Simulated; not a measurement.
Si3N4: field gradients at two levels of theory

Cell: a COD entry, ions relaxed with PBE at fixed cell.

```cif
data_Si3N4
_symmetry_space_group_name_H-M 'P31c'
_symmetry_Int_Tables_number 159
_cell_length_a 7.7660
_cell_length_b 7.7660
_cell_length_c 5.6297
_cell_angle_alpha 90.000
_cell_angle_beta 90.000
_cell_angle_gamma 120.000
loop_
_atom_site_label
_atom_site_type_symbol
_atom_site_symmetry_multiplicity
_atom_site_Wyckoff_symbol
_atom_site_fract_x
_atom_site_fract_y
_atom_site_fract_z
Si1 Si 6 c 0.0824 0.5118 0.6789
Si7 Si 6 c 0.2536 0.1677 0.4719
N13 N 2 a 0.0000 0.0000 0.4731
N15 N 2 b 0.3333 0.6667 0.6208
N17 N 6 c 0.6559 0.6101 0.4519
N23 N 6 c 0.3162 0.3187 0.7188
```

One atom of each set is listed.

First run. Method: Kohn–Sham DFT, PBE, plane waves and PAW, scalar-relativistic, 420 eV cutoff, Γ-centred 4×4×5 k-points, Fermi–Dirac smearing 0.02 eV.

```csv
site,V_zz (10²¹ V/m²),η
Si1,1.54,1.00
Si7,0.86,0.73
N13,-5.53,0.00
N15,-3.83,0.00
N17,-4.58,0.12
N23,-4.41,0.11
```

Second run. The same atoms and settings, except that the functional is r2SCAN and the cutoff is 500 eV.

Question: Given the first result, estimate the second.

Answer: 

```tsv
site	V_zz	η	change of V_zz
Si1	1.57	0.99	+0.03
Si7	0.87	0.76	+0.01
N13	-5.64	0.00	-0.11
N15	-3.77	0.00	+0.06
N17	-4.55	0.13	+0.03
N23	-4.44	0.11	-0.03
```

The largest change of V_zz is on N13, from -5.53 to -5.64. In per cent, |V_zz| changes by +1 to +2 on Si, -2 to +2 on N (all sites that start above 0.5).

Timing: of two timed runs behind this (inputs of 28 atoms), the shorter took 2.4 min of wall time and the longer 3.2 min, on one thread of Arm Neoverse V1. Launch command: `dft run input.yaml --threads 1 --pin off --max-ram 2560MiB --backend cpu --events-out ev --progress --plain --runs-dir out`. The hosts were shared, and the program was a development build.
